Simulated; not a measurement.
## NiO: a scan of SCF settings

System: NiO, an experimental structure (space group Fm-3m); the cell holds 2 atoms. Source: COD entry 4329325; it may be a high-temperature, high-pressure or metastable form.

```yaml
crystal:
  lattice:
    - [0.00000, 2.08855, 2.08855]
    - [2.08855, 0.00000, 2.08855]
    - [2.08855, 2.08855, 0.00000]
  atoms:
    - { symbol: O, position: [0.50000, 0.50000, 0.50000] }
    - { symbol: Ni, position: [0.00000, 0.00000, 0.00000] }
```

Atoms are numbered from 1 in the order listed.

Method: DFT, PBEsol+U, PAW, plane waves, scalar-relativistic.

```
Hubbard term (Dudarev form) : U − J = 6.2 eV on Ni d, on Löwdin-orthonormalised all-electron atomic orbitals
Plane-wave cutoff           : 420 eV
k-point mesh                : 9×9×9 (Γ-centred)
Occupations                 : Gaussian smearing, 0.02 eV
Spin                        : collinear, starting moments Ni2 2.00 μB
```

Moments by site are taken inside atomic spheres; the rest lies between them.

The starting density is a sum of atomic densities. β is the mixing step of the charge; the magnetisation has a step of its own, which the program sets unless it is named.

A static U favours moments and orbital order; the result depends on U and need not be the measured state. With one magnetic atom in the cell its copies can only be parallel; orders in a larger cell may lie lower. Only one magnetic start was run, with no search, so the state need not be the lowest.

The run was started with:
```sh
dft run input.yaml --threads 2 --pin off --max-ram 5120MiB --backend cpu --events-out ev --progress --plain --runs-dir out
```

Machine: 2 threads of Intel(R) Xeon(R) Platinum 8488C (Sapphire Rapids) (shared host).

One run per row. The search for lower states is off throughout, and rows that name a mixer don't switch to direct minimisation unless they say so. “A, then B” is a new run with the settings A changed by B. Counts include iterations that the program adds to test a close or to solve more bands, and some failed runs stop two short of their limit.

```csv
settings,iteration limit,outcome,wall time (s),result against the default run
default SCF settings,default,converged in 12 iterations,1.8,reference
density-residual threshold 1e-4 eV,default,converged in 10 iterations,1.4,"the same free energy, the program's other tests kept it going past the loose threshold"
fixed occupations,60,input refused,0.12,"inconsistent input (scf.occupations.method, magnetization): a σ = 0 step fill (method: fixed, or a smearing width below the step floor) with no hard lock on the total moment puts the same N_el/2 bands in each spin channel, [...]"
"fixed occupations, then Fermi–Dirac smearing of 0.1 eV",60,converged in 13 iterations,1.8,"free energy unchanged, zero-width estimate unchanged"
"Broyden, β 0.4, magnetisation mixing 0.1",60,converged in 18 iterations,1.7,the same free energy
"Methfessel–Paxton smearing, width 0.3 eV",60,converged in 12 iterations,1.5,"free energy unchanged, zero-width estimate unchanged"
cutoff 520 eV,default,converged in 12 iterations,1.7,free energy shifted by -4.6 meV/atom
"Anderson, β 1.0, history 12, no preconditioner",60,converged in 18 iterations,1.8,the same free energy
"Fermi–Dirac width 0.003 eV, no switch to direct minimisation",60,converged in 12 iterations,1.5,"free energy unchanged, zero-width estimate unchanged"
density-residual threshold 1e-2 eV,default,converged in 8 iterations,1.3,"a free energy 0.2 meV/atom higher, pressure 4.0 GPa against 3.4"
"Broyden, β 0.4, magnetisation mixing 0.4",60,converged in 12 iterations,1.4,the same free energy
```

With the default settings (MSR1 mixing, preconditioner none) the run converges, spin-polarised, site moments O1 0.22, Ni2 1.71 μB, total 2.00 μB per cell, a gap of 2.05 eV on the k-mesh. At the default threshold and band count the same state takes 12 iterations at best (“default SCF settings”) and 18 at worst (“Anderson, β 1.0, history 12, no preconditioner”). 1 of 11 runs gave no result.
